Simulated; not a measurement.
Input and command of a calculation (plane waves; scalar-relativistic PAW potentials unless the input names others):

```yaml
crystal:
  lattice:
    - [-5.7585630097, 5.7585630097, 0.0]
    - [-5.7585630097, 0.0, 5.7585630097]
    - [0.0, 5.7585630097, 5.7585630097]
  atoms:
    - { symbol: Pd, position: [-0.0001711083, 5.0739e-05, -0.0006693187] }
    - { symbol: Pd, position: [0.3328178147, -0.0003130307, 0.0003037691] }
    - { symbol: Pd, position: [-0.0005369504, 0.3330500534, 0.0002982339] }
    - { symbol: Pd, position: [0.0015690172, 0.0018017433, 0.3315468928] }
    - { symbol: Pd, position: [0.6662303059, -0.0003126468, 0.0002730025] }
    - { symbol: Pd, position: [0.3328591461, 0.3330775444, 0.0002701498] }
    - { symbol: Pd, position: [0.3328118514, -0.0003153607, 0.3336635669] }
    - { symbol: Pd, position: [-0.0005376088, 0.6664519991, 0.0002744302] }
    - { symbol: Pd, position: [-0.0005393842, 0.3330453087, 0.3336608878] }
    - { symbol: Pd, position: [-0.0001735894, 4.87656e-05, 0.6672567508] }
    - { symbol: Pd, position: [0.6662453612, 0.333059927, 0.0002881047] }
    - { symbol: Pd, position: [0.6640281981, 0.0019113643, 0.3314363615] }
    - { symbol: Pd, position: [0.3328287503, 0.6664652808, 0.0002954216] }
    - { symbol: Pd, position: [0.332841818, 0.333075632, 0.3336607185] }
    - { symbol: Pd, position: [0.3318846037, 6.27692e-05, 0.6672608765] }
    - { symbol: Pd, position: [0.0016691468, 0.6642701093, 0.3314591308] }
    - { symbol: Pd, position: [-0.0001608922, 0.3321105112, 0.6672595092] }
    - { symbol: Pd, position: [0.6658606275, 0.6660886365, 0.0012378562] }
    - { symbol: Pd, position: [0.6658617872, 0.3340180304, 0.3332971065] }
    - { symbol: Pd, position: [0.6640480327, 0.0018916981, 0.6690804159] }
    - { symbol: Pd, position: [0.333783026, 0.6660916491, 0.3332994228] }
    - { symbol: Pd, position: [0.3328401973, 0.3330744218, 0.6668959428] }
    - { symbol: Pd, position: [0.0016474234, 0.6642858997, 0.6690619926] }
    - { symbol: Pd, position: [0.6658598855, 0.6660874053, 0.3332852938] }
    - { symbol: Pd, position: [0.6662418105, 0.333053668, 0.6668824137] }
    - { symbol: Pd, position: [0.3328208641, 0.6664636408, 0.6668844414] }
    - { symbol: Pd, position: [0.6639699015, 0.6642002899, 0.6691481755] }
    - { symbol: H, position: [0.8315261476, 0.8322590516, 0.5011226332] }
basis:
  xc_grid: 2
kpoints:
  mp_grid: { grid: [4, 4, 4], shift: [0.0, 0.0, 0.0] }
hamiltonian:
  xc: lda
  hubbard: { sites: [{ species: Pd, l: d, u_eff: 4.0 }], double_counting: amf }
scf:
  occupations: { method: gaussian, width: 0.1 }
output:
  forces: true
  eigenvalues: true
accuracy: low
```

```bash
dft run input.yaml --threads 8 --pin off --max-ram 20480MiB --backend cpu --events-out ev --progress --plain --runs-dir out
```

Abridged log:
```
Pd: projections on atomic orbitals take those of the free atom [Ar 3d10] 4s2 4p6 4d10, of charge +0.00 (hamiltonian.pseudopotentials.projection_atoms); the dataset's partial waves leave at most 1.0e-5 of an orbital's norm unspanned inside its sphere
H: projections on atomic orbitals take those of the free atom 1s1, of charge +0.00 (hamiltonian.pseudopotentials.projection_atoms); the dataset's partial waves leave at most 1.2e-11 of an orbital's norm unspanned inside its sphere
Pseudopotentials: kind: paw
Pseudopotential: Pd, paw, valence charge 18, recommended cutoff 420 eV (normal)
Pseudopotential: H, paw, valence charge 1, recommended cutoff 420 eV (normal)
Functional definition: SPW92
Crystal: 28 atoms, lattice volume = 381.920 Å³
Basis set: ecut = 420 eV, 7391 PW (Γ), exchange–correlation on 120×120×120 points (8 copies of the dense FFT grid, shifted against one another)
Bands: 293, of which v1, the nominal top of the filled ones, is band 244 counted from 1 (243 counted from 0)
Symmetry: 1 space group operations
Space group: P1 (ITA 1), of the structure as read, at distance tolerance 7.3e-5 Å
k-points: 36 of 64 (time reversal used)
Initial density: superposition of atomic densities (chi_scale 0.1, normalization cell)
Initial wavefunctions: pseudopotential atomic-orbital guess
Functional: x = slater, c = lda
SCF iter   1: F=—  HF=-184852.866467 eV  |F-HF|=—  |Δ(HF+E_count)|=         —  Δρ=1.73e-1  dr2=1.11e2  ethr=3.10e-3  ⟨swp⟩=5.0  Hψ=33215  notcnv=0  defer=459
SCF iter   2: F=—  HF=-184823.835224 eV  |F-HF|=—  |Δ(HF+E_count)|=    2.90e1  Δρ=6.11e-2  dr2=1.17e1  ethr=3.10e-3  ⟨swp⟩=2.2  Hψ=19903  notcnv=0  defer=1316
SCF iter   3: F=—  HF=-184820.464333 eV  |F-HF|=—  |Δ(HF+E_count)|=    3.37e0  Δρ=2.00e-2  dr2=8.37e-1  ethr=2.41e-3  ⟨swp⟩=2.0  Hψ=16803  notcnv=0  defer=1352
SCF iter   4: F=—  HF=-184820.456993 eV  |F-HF|=—  |Δ(HF+E_count)|=   7.34e-3  Δρ=1.56e-2  dr2=1.77e0  ethr=1.72e-4  ⟨swp⟩=2.1  Hψ=14499  notcnv=0  defer=1352
SCF iter   5: F=—  HF=-184820.357780 eV  |F-HF|=—  |Δ(HF+E_count)|=   9.92e-2  Δρ=3.24e-3  dr2=5.66e-2  ethr=1.72e-4  ⟨swp⟩=2.0  Hψ=11462  notcnv=0  defer=1352
SCF iter   6: F=—  HF=-184820.360206 eV  |F-HF|=—  |Δ(HF+E_count)|=   2.43e-3  Δρ=3.38e-3  dr2=6.30e-2  ethr=1.16e-5  ⟨swp⟩=2.0  Hψ=14878  notcnv=0  defer=1352
SCF iter   7: F=—  HF=-184820.354604 eV  |F-HF|=—  |Δ(HF+E_count)|=   5.60e-3  Δρ=3.49e-4  dr2=4.29e-4  ethr=1.16e-5  ⟨swp⟩=2.0  Hψ=12042  notcnv=0  defer=1352
SCF iter   8: F=—  HF=-184820.354570 eV  |F-HF|=—  |Δ(HF+E_count)|=   3.40e-5  Δρ=2.04e-4  dr2=2.91e-4  ethr=8.80e-8  ⟨swp⟩=2.0  Hψ=13893  notcnv=0  defer=1352
SCF iter   9: F=—  HF=-184820.354572 eV  |F-HF|=—  |Δ(HF+E_count)|=   1.65e-6  Δρ=1.09e-4  dr2=8.04e-5  ethr=5.97e-8  ⟨swp⟩=2.0  Hψ=10745  notcnv=0  defer=1352
SCF iter  10: F=—  HF=-184820.354295 eV  |F-HF|=—  |Δ(HF+E_count)|=   2.77e-4  Δρ=4.90e-5  dr2=1.41e-5  ethr=1.65e-8  ⟨swp⟩=1.0  Hψ=10409  notcnv=0  defer=1352
SCF iter  11: F=—  HF=-184820.354294 eV  |F-HF|=—  |Δ(HF+E_count)|=   9.51e-7  Δρ=1.66e-5  dr2=1.36e-6  ethr=2.89e-9  ⟨swp⟩=1.9  Hψ=10424  notcnv=0  defer=1352
SCF iter  12: F=—  HF=-184820.354294 eV  |F-HF|=—  |Δ(HF+E_count)|=   2.97e-9  Δρ=6.37e-6  dr2=2.03e-7  ethr=2.80e-10  ⟨swp⟩=1.0  Hψ=9196  notcnv=0  defer=1352
SCF iter  13: F=-184820.354294 eV  HF=-184820.354294 eV  |F-HF|=1.07e-8  |Δ(HF+E_count)|=   2.76e-9  Δρ=1.62e-6  dr2=1.36e-8  ethr=2.05e-11  ⟨swp⟩=9.0  Hψ=41255  notcnv=0
SCF 1 converged in 13 iterations: F = -184820.354294 eV  dr2 = 1.36e-8
SCF converged after 13 iterations
Free energy (F): -184820.354294 eV
Harris-Foulkes:  -184820.354294 eV  (|F-HF|=1.07e-8)
Internal energy: -184820.091625 eV  (E = F + TS)
E sigma→0 (E₀):  -184820.222959 eV
Entropy (-TS):   -0.262669 eV (-9.381 meV/atom)
Fermi energy:    20.692924 eV
DFT+U double counting: amf (around mean field; hamiltonian.hubbard.double_counting)
--- Forces (eV/Å), atoms counted from 1 ---
  atom   1  Pd     0.01375627     0.01324967     0.01341396
  atom   2  Pd    -0.00818358    -0.00000509     0.00856937
  atom   3  Pd    -0.00819465     0.00840236    -0.00000213
  atom   4  Pd     0.00925835     0.00045171    -0.00003209
  atom   5  Pd     0.00026443    -0.00850480     0.00826117
  atom   6  Pd     0.00089889    -0.00025547     0.00001791
  atom   7  Pd    -0.00818934    -0.00873871     0.00000222
  atom   8  Pd     0.00014396     0.00819491    -0.00839140
  atom   9  Pd    -0.00818455    -0.00000074    -0.00854529
  atom  10  Pd     0.01378149    -0.01350404    -0.01335240
  atom  11  Pd     0.00913987    -0.00864629     0.00000825
  atom  12  Pd     0.00017922     0.01201129     0.00000783
  atom  13  Pd     0.00913569    -0.00011989    -0.00841251
  atom  14  Pd     0.00025865    -0.00851499    -0.00823782
  atom  15  Pd    -0.01281463     0.01322382    -0.01327513
  atom  16  Pd     0.00027539    -0.00011717     0.01157583
  atom  17  Pd    -0.01292670    -0.01357510     0.01352469
  atom  18  Pd    -0.01292592    -0.01356420    -0.01350587
  atom  19  Pd     0.01375438     0.01325480    -0.01339805
  atom  20  Pd     0.00028444    -0.00012184    -0.01162524
  atom  21  Pd     0.01378376    -0.01350312     0.01337252
  atom  22  Pd     0.00015399     0.00818428     0.00841426
  atom  23  Pd     0.00007000    -0.01127621     0.00000333
  atom  24  Pd    -0.01282992     0.01324584     0.01330515
  atom  25  Pd     0.00913415    -0.00011991     0.00843667
  atom  26  Pd     0.00915554     0.00831190     0.00000831
  atom  27  Pd    -0.01216115     0.00047165    -0.00003269
  atom  28  H     -0.00702005     0.00156565    -0.00011079
Occupation matrices written to <dir>
```

Apart from outputs, empty bands and the relaxation, which only the reference makes, the input differs from a reference run on usual settings in accuracy: not typed → "low"; hamiltonian.hubbard: not typed → {"sites": [{"species": "Pd", "l": "d", "u_eff": 4.0}], "double_counting": "amf"}; basis.ecutwfc: 420 → not typed. The reference, at the same geometry, ended its own course with largest force 0.010 eV/Å, no gap on the mesh. This run converged in 13 SCF iterations with an energy at zero smearing 13.13 meV/atom below the reference's (the Hamiltonian itself differs), largest force 0.023 eV/Å, no gap on the mesh. Its accuracy level is looser than usual. The Hamiltonian differs as well, so the change in the result can't be put down to that alone.

Time: 100 s on 8 threads of Intel(R) Xeon(R) Processor @ 2.70GHz, with other jobs on the host, peak memory 6.4 GiB.